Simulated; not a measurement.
## CuAu3: the effect of functional

The system is CuAu3.

```xyz
4
Lattice="3.9262 0.0000 0.0000 0.0000 3.9262 0.0000 0.0000 0.0000 3.9262" Properties=species:S:1:pos:R:3 pbc="T T T"
Au    1.9631    1.9631    0.0000
Au    1.9631    0.0000    1.9631
Au    0.0000    1.9631    1.9631
Cu    0.0000    0.0000    0.0000
```

The cell isn't the ideal one: volume scaled by 0.96.

Alike in all runs:

- Program: an electronic-structure code
- Task: single point
- Potentials or basis: all-electron LAPW, scalar-relativistic
- Cutoff: 252 eV (chosen from the basis error)
- Basis error allowed: 0.002 eV/atom
- k mesh: 7 × 7 × 7
- Occupations: fermi-dirac, width 0.05 eV
- Spin: no spin polarisation

| functional | pressure (GPa) |
| --- | --- |
| LDA | ? |
| PBEsol | 6.8 |
| r2SCAN | 11.5 |

What does the run with functional LDA give?

Pressure 1.4 GPa.

Timing: 3 timed runs behind this (inputs of 4 atoms) took 28 to 29 s of wall time each, on 2 threads of Arm Neoverse V1. The hosts were shared with other jobs. The program was a development build.
